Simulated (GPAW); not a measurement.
Crystal: Ti3Sn.

```
Sn Ti
1.0
     0.00000    3.30520    3.30520
     3.30520    0.00000    3.30520
     3.30520    3.30520    0.00000
Sn Ti
1 3
Direct
  0.50000 0.50000 0.50000
  0.00000 0.00000 0.00000
  0.25000 0.25000 0.25000
  0.75000 0.75000 0.75000
```

Measurements of this composition are mostly on another form, of space group No. 194.

Base run:

- Program: GPAW 26.7.0
- Functional: PBEsol
- Potentials or basis: PAW data sets generated in the run's folder for this functional
- Cutoff: 600 eV
- Basis: pw
- k mesh: 7 × 7 × 7
- Occupations: fermi-dirac, width 0.05 eV
- Spin: no spin polarisation

Its results: pressure -5.6 GPa.

Task: The run is repeated on the same cell with these changes: functional from PBEsol to LDA; potentials or basis from PAW data sets generated in the run's folder for this functional to the program's PAW data sets (release 1.2.1) made for this functional. What comes out?

Result: Pressure -9.5 GPa.

Not every run made on this cell is shown here.

Wall-clock times with 4 atoms in the input: PBEsol single point, 52 s; LDA band structure, 2.4 min. They ran on one thread of Arm Neoverse V2. This isn't a like-for-like benchmark. The hosts were shared with other jobs, which can slow a run.
